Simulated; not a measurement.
**LuPO4: gradients before and after relaxing the atoms**

Start: a structure deposited in the COD (the cell was measured well above room temperature), atoms as given.

Space group I4_1/amd:1 (No. 141); a = 6.7951, c = 5.9618 Å.

| site | Wyckoff | site symmetry | x | y | z |
| --- | --- | --- | --- | --- | --- |
| Lu | 4a | -4m2 | 0.0000 | 0.5000 | 0.2500 |
| P | 4b | -4m2 | 0.0000 | 0.0000 | 0.5000 |
| O | 16h | .m. | 0.0000 | 0.1768 | 0.3407 |

One atom of each set is listed; the run and its k-mesh use a cell of 12 atoms with edges of 5.65, 5.65, 5.65 Å.

All values are calculated (DFT, PBE, plane waves and PAW (field gradients read without the response of the frozen cores, which leaves them typically 4 to 6 % off), scalar-relativistic, 420 eV cutoff, Γ-centred 5×5×5 k-points, Fermi–Dirac smearing 0.02 eV), not measured.

The largest force at the start is 0.99 eV/Å. Relaxing the ions at fixed cell moves them by 0.022 Å at most (atom 5, O) and 0.018 Å rms. End positions:

Lu (0.0000, 0.5000, 0.2500)
P (0.0000, 0.0000, 0.5000)
O (0.0000, 0.1776, 0.3371)

```json
{"site": "Lu", "moved (Å)": "0.000", "first shell before": "8 O at 2.26–2.36 Å", "first shell after": "8 O at 2.25–2.34 Å", "V_zz before (10²¹ V/m²)": "-2.84", "η before": "0.00"}
{"site": "P", "moved (Å)": "0.000", "first shell before": "4 O at 1.53 Å", "first shell after": "4 O at 1.55 Å", "V_zz before (10²¹ V/m²)": "-0.69", "η before": "0.00"}
{"site": "O", "moved (Å)": "0.022", "first shell before": "1 P at 1.53 Å, 2 Lu at 2.26–2.36 Å", "first shell after": "1 P at 1.55 Å, 2 Lu at 2.25–2.34 Å", "V_zz before (10²¹ V/m²)": "9.02", "η before": "0.26"}
```

(1) How do the gradients change?

Answers

(1) 

| site | V_zz after | η after | change of V_zz |
| --- | --- | --- | --- |
| Lu | -3.00 | 0.00 | -0.16 |
| P | -0.80 | 0.00 | -0.11 |
| O | 9.51 | 0.21 | +0.49 |

The largest change of V_zz is on O, from 9.02 to 9.51. In per cent, |V_zz| changes by +6 on Lu, +17 on P, +5 on O (all sites that start above 0.5).

Without spin–orbit coupling the gradients at and beside Lu can be off by some per cent, at some sites by more.
Before: At this cell the PBE pressure is 7 GPa, so with PBE the cell would grow if it were relaxed.
After: At this cell the principal stresses reach 5 GPa in size with PBE, which can matter for small gradients.

Of two timed runs behind this (inputs of 12 atoms), the shorter needed 7.5 s of wall time and the longer 22 s, on one thread of Intel Xeon 6975P-C (Granite Rapids). Launch command: `dft run input.yaml --threads 1 --pin off --max-ram 3072MiB --backend cpu --events-out ev --progress --plain --runs-dir out`. The hosts were shared with other jobs. The program was a development build.
